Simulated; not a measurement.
# Hf2Si: dependence on the functional

Method: plane-wave DFT with PAW. The atoms stay where they are, in a cell that isn't relaxed at these levels; pressure is positive in compression. Spin–orbit coupling is left out, which matters for the gaps of heavy elements.

```
CELL_PARAMETERS angstrom
-3.27535 3.27535 2.58282
3.27535 -3.27535 2.58282
3.27535 3.27535 -2.58282
ATOMIC_POSITIONS crystal
Hf 0.84351 0.65649 0.50000
Hf 0.34351 0.84351 0.18703
Hf 0.15649 0.34351 0.50000
Hf 0.65649 0.15649 0.81297
Si 0.75000 0.75000 0.00000
Si 0.25000 0.25000 0.00000
```

The occupation rule is Gaussian smearing, 0.1 eV and the spin treatment is unpolarised.

```json
{"functional": "PBE", "mesh": "10×10×10", "cutoff (eV)": "420", "gap on mesh (eV)": "metal", "P (GPa)": "2.2", "largest force (eV/Å)": "0.056"}
{"functional": "PBEsol", "mesh": "10×10×10", "cutoff (eV)": "420", "gap on mesh (eV)": "metal", "P (GPa)": "-2.4", "largest force (eV/Å)": "0.044"}
```

(1) What do the runs give for LDA, r2SCAN?

Answers

(1) They give:

| functional | mesh | cutoff (eV) | gap on mesh (eV) | P (GPa) | largest force (eV/Å) |
| --- | --- | --- | --- | --- | --- |
| LDA | 10×10×10 | 420 | metal | -6.2 | 0.031 |
| r2SCAN | 10×10×10 | 500 | metal | 0.5 | 0.012 |

Wall time of the runs with 6 atoms in the input: PBEsol single point, 44 s; LDA single point, 46 s; PBE single point, 61 s; r2SCAN single point, 1.7 min. They ran on one thread of Arm Neoverse V2. Each time covers all that its run computed. The hosts were shared with other jobs. The program was a development build.
